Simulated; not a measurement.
EuCd2P2:

```
Eu Cd P
1.0
     4.33973    0.00000    0.00000
    -2.16986    3.75832    0.00000
     0.00000    0.00000    7.13262
Eu Cd P
1 2 2
Direct
  0.00000 0.00000 0.00000
  0.33333 0.66667 0.63841
  0.66667 0.33333 0.36159
  0.33333 0.66667 0.24703
  0.66667 0.33333 0.75297
```

The cell is a database's computed one.

Base run:

* Program: an electronic-structure code
* Functional: PBEsol
* Potentials or basis: built-in PAW
* Cutoff: 420 eV
* Density cutoff: 1680 eV
* k mesh: 7 × 7 × 4
* Occupations: fermi-dirac, width 0.05 eV
* Spin: collinear spin, ferromagnetic start
* Starting moments: [7.0, 0.0, 0.0, 0.0, 0.0] μB
* Hubbard terms: Eu f U = 4 eV

Its results: band gap on the k mesh 0.17 eV, direct; pressure -2.3 GPa; net moment 7.00 μB per cell; site moments Eu +6.86; Cd -0.00; P -0.03 μB; largest force 0.057 eV/Å.

Question: The run is repeated on the same cell with these changes: hubbard terms from Eu f U = 4 eV to Eu f U = 5 eV. What comes out?

Answer: Band gap on the k mesh 0.27 eV, direct; pressure -2.2 GPa; net moment 7.00 μB per cell; site moments Eu +6.87; Cd -0.00; P -0.03 μB; largest force 0.078 eV/Å.

Caveats: the magnetic or orbital state may not be the lowest; odd divisions of the mesh miss points on the zone boundary, where band edges often lie, so the gap on the mesh can be too wide; spin-orbit coupling is left out, which moves the levels of the heavy elements; a cell with one magnetic atom can't hold antiferromagnetic order, which such compounds often take; the PAW data sets come from PBE, with cores solved anew for the run's functional, which leaves a small shift of forces and pressure; the density of states is complete only up to the lowest level of the last band computed.

A k mesh can miss the band edges.

Not every run made on this cell is shown here.

Time and hardware: two timed runs behind this (inputs of 5 atoms) needed 28 s of wall time each, on 2 threads of Intel Xeon Platinum 8488C (Sapphire Rapids). Launch command: `dft run input.yaml --threads 2 --pin off --max-ram 5632MiB --backend cpu --events-out ev --progress --plain --runs-dir out`. The hosts were shared, so the times are rough. The program was a development build.
